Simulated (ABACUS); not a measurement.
The system is BaZn.

```
Ba Zn
1.0
     4.07851    0.00000    0.00000
     0.00000    4.07851    0.00000
     0.00000    0.00000    4.07851
Ba Zn
1 1
Direct
  0.00000 0.00000 0.00000
  0.50000 0.50000 0.50000
```

The cell comes from a database or a generator and needn't be the stable form of this composition.

```yaml
Program: ABACUS 3.10.1
Task: single point
Functional: PBE
Potentials_or_basis: PseudoDojo NC SR 0.4.1 PBE standard
Cutoff: 1143 eV
Density_cutoff: 4572 eV
Basis: plane waves
k_mesh: 7 × 7 × 7
Occupations: fermi-dirac, width 0.05 eV
Spin: no spin polarisation
```

On this cell: largest force zero by symmetry; band gap on the k mesh none (metal or under the smearing width).

The same run follows on a disturbed copy (atoms moved at random, drawn with an rms of 0.05 Å):

```
CELL_PARAMETERS angstrom
4.07851 0.00000 0.00000
0.00000 4.07851 0.00000
0.00000 0.00000 4.07851
ATOMIC_POSITIONS crystal
Ba 0.99201 0.99925 0.00335
Zn 0.49817 0.50186 0.48470
```

Q: What does the disturbed cell give?

A: The energy (extrapolated to zero smearing) moves by +2.7 meV/atom; largest force 0.132 eV/Å; band gap on the k mesh none (metal or under the smearing width).

Forces in eV/Å, atoms in the order of the input:
```
Ba   0.041  0.018 -0.125
Zn  -0.041 -0.018  0.125
```

Caveats: this release of the barium file is off.

Timing: of two timed runs behind this (PBE single point; inputs of 2 atoms), the shorter took 10 s of wall time and the longer 74 s, on 4 MPI ranks of Intel Xeon Platinum 8259CL (Skylake/Cascade Lake). Launch command: `OMP_NUM_THREADS=1 mpirun -np 4 abacus > log`. The hosts were shared with other jobs, which can slow a run.
